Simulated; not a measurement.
**How much do the gradients of SiO2 with boron replacing Si depend on the method?**

Cell: a supercell of SiO2 (cristobalite type, P4_12_12) built from an entry of the Crystallography Open Database (COD), with the ions relaxed around the defect (PBE).

```cif
data_Si15BO32
_symmetry_space_group_name_H-M 'C2'
_symmetry_Int_Tables_number 5
_cell_length_a 13.9260
_cell_length_b 14.0912
_cell_length_c 9.9058
_cell_angle_alpha 90.000
_cell_angle_beta 134.662
_cell_angle_gamma 90.000
loop_
_atom_site_label
_atom_site_type_symbol
_atom_site_symmetry_multiplicity
_atom_site_Wyckoff_symbol
_atom_site_fract_x
_atom_site_fract_y
_atom_site_fract_z
B B 2 a 0.0000 0.8647 0.0000
Si2 Si 2 a 0.5000 0.8352 0.0000
Si3 Si 4 c 0.7630 0.6010 0.5256
Si5 Si 4 c 0.9811 0.7607 0.7225
Si6 Si 4 c 0.4715 0.7424 0.6889
Si7 Si 4 c 0.2231 0.0036 0.2050
Si8 Si 4 c 0.7171 0.9928 0.1869
Si9 Si 4 c 0.2492 0.6485 0.0028
Si11 Si 2 b 0.5000 0.8993 0.5000
Si12 Si 2 b 0.0000 0.9021 0.5000
O17 O 4 c 0.1116 0.9227 0.0599
O18 O 4 c 0.6246 0.8996 0.0674
O19 O 4 c 0.8862 0.6689 0.5996
O20 O 4 c 0.3613 0.6629 0.5368
O21 O 4 c 0.1379 0.7296 0.8571
O22 O 4 c 0.6213 0.7019 0.8037
O23 O 4 c 0.3752 0.9649 0.3255
O24 O 4 c 0.8763 0.9681 0.3261
O25 O 4 c 0.2999 0.5947 0.9166
O26 O 4 c 0.8188 0.5748 0.9582
O27 O 4 c 0.5539 0.8363 0.4274
O28 O 4 c 0.0552 0.8389 0.4287
O29 O 4 c 0.5491 0.7678 0.1724
O30 O 4 c 0.0508 0.8020 0.1580
O31 O 4 c 0.2911 0.5379 0.6535
O32 O 4 c 0.8172 0.5295 0.6956
```

One atom of each set is listed; the run and its k-mesh use a cell of 48 atoms with edges of 9.91, 9.91, 9.91 Å.

First run. Method: Kohn–Sham DFT, PBE, plane waves and PAW, scalar-relativistic, collinear spin, 420 eV cutoff, Γ-centred 3×3×3 k-points, Fermi–Dirac smearing 0.01 eV. Start moments as typed (μB): 1 on each B, none on the rest.

```json
{"site": "B", "V_zz (10²¹ V/m²)": "0.062", "η": "0.47", "m (μB)": "-0.01"}
{"site": "O17", "V_zz (10²¹ V/m²)": "9.10", "η": "0.68", "m (μB)": "0.12"}
{"site": "O18", "V_zz (10²¹ V/m²)": "9.71", "η": "0.14", "m (μB)": "0.00"}
{"site": "O19", "V_zz (10²¹ V/m²)": "9.66", "η": "0.13", "m (μB)": "0.01"}
{"site": "O20", "V_zz (10²¹ V/m²)": "9.29", "η": "0.24", "m (μB)": "0.00"}
{"site": "O21", "V_zz (10²¹ V/m²)": "9.34", "η": "0.18", "m (μB)": "0.02"}
{"site": "O22", "V_zz (10²¹ V/m²)": "9.46", "η": "0.22", "m (μB)": "0.00"}
{"site": "O24", "V_zz (10²¹ V/m²)": "9.55", "η": "0.15", "m (μB)": "0.00"}
{"site": "O26", "V_zz (10²¹ V/m²)": "9.52", "η": "0.17", "m (μB)": "0.00"}
{"site": "O27", "V_zz (10²¹ V/m²)": "9.50", "η": "0.19", "m (μB)": "0.00"}
{"site": "O28", "V_zz (10²¹ V/m²)": "9.47", "η": "0.17", "m (μB)": "0.02"}
{"site": "O29", "V_zz (10²¹ V/m²)": "9.77", "η": "0.15", "m (μB)": "0.00"}
{"site": "O30", "V_zz (10²¹ V/m²)": "-8.48", "η": "0.93", "m (μB)": "0.15"}
{"site": "O32", "V_zz (10²¹ V/m²)": "9.28", "η": "0.22", "m (μB)": "0.00"}
```

Second run. The same atoms and settings, except that the functional is r2SCAN and the cutoff is 500 eV.

Q: What does the second run give?

A: 

| site | V_zz | η | change of V_zz | m (μB) |
| --- | --- | --- | --- | --- |
| B | 0.088 | 0.06 | +0.03 | -0.01 |
| O17 | 8.89 | 0.77 | -0.21 | 0.13 |
| O18 | 9.59 | 0.14 | -0.12 | 0.00 |
| O19 | 9.55 | 0.14 | -0.11 | 0.01 |
| O20 | 9.17 | 0.25 | -0.12 | 0.00 |
| O21 | 9.26 | 0.19 | -0.08 | 0.02 |
| O22 | 9.35 | 0.23 | -0.11 | 0.00 |
| O24 | 9.43 | 0.14 | -0.12 | 0.00 |
| O26 | 9.41 | 0.16 | -0.11 | 0.00 |
| O27 | 9.39 | 0.20 | -0.11 | 0.00 |
| O28 | 9.42 | 0.16 | -0.05 | 0.02 |
| O29 | 9.65 | 0.15 | -0.12 | 0.00 |
| O30 | -8.99 | 0.72 | -0.51 | 0.17 |
| O32 | 9.16 | 0.22 | -0.12 | 0.00 |

The largest change of V_zz is on O30, from -8.48 to -8.99. In per cent, |V_zz| changes by -2 to +6 on O (all sites that start above 2). Where |V_zz| stays above 0.1, η moves most on O30, from 0.93 to 0.72. The table leaves out 12 of the 26 sites, with |V_zz| up to 9.76; their tensors move by 0.11 at most along any direction. The statements above cover all sites. The first run finds no gap above 0.1 eV, the second does.

The defect repeats with the cell of 48 atoms, so it feels its images: sites between two images don't show the values beside a lone defect, and zeros or small values of η there can come from the images' arrangement. O and Si carry a gradient in the pure host already, so the values there aren't the defect's effect alone. The run lost most of its start moments on B; a state with other moments may lie lower.
For the first run: The relaxation keeps the site symmetry 2 of the start, so the impurity can move only along its axis; a distortion that would localise the partly filled state isn't explored. The defect cell has no gap above 0.1 eV on its mesh, so the values can hang on the smearing and the k-mesh.
For the second run: The relaxation keeps the site symmetry 2 of the start, so the impurity can move only along its axis; a start off the site could end lower. The program didn't check the stability of this electronic state in full, so a lower one may lie near. With a gap of 0.2 eV on this mesh, small gradients can still move by 0.1 × 10²¹ V/m² or more as the k-mesh gets denser.

Of two timed runs behind this (inputs of 48 atoms), the shorter took 6.2 min of wall time and the longer 14 min, on 4 threads of Arm Neoverse V2. Launch command: `dft run input.yaml --threads 4 --pin off --max-ram 10240MiB --backend cpu --events-out ev --progress --plain --runs-dir out`. The machines were shared, and the program was a development build.
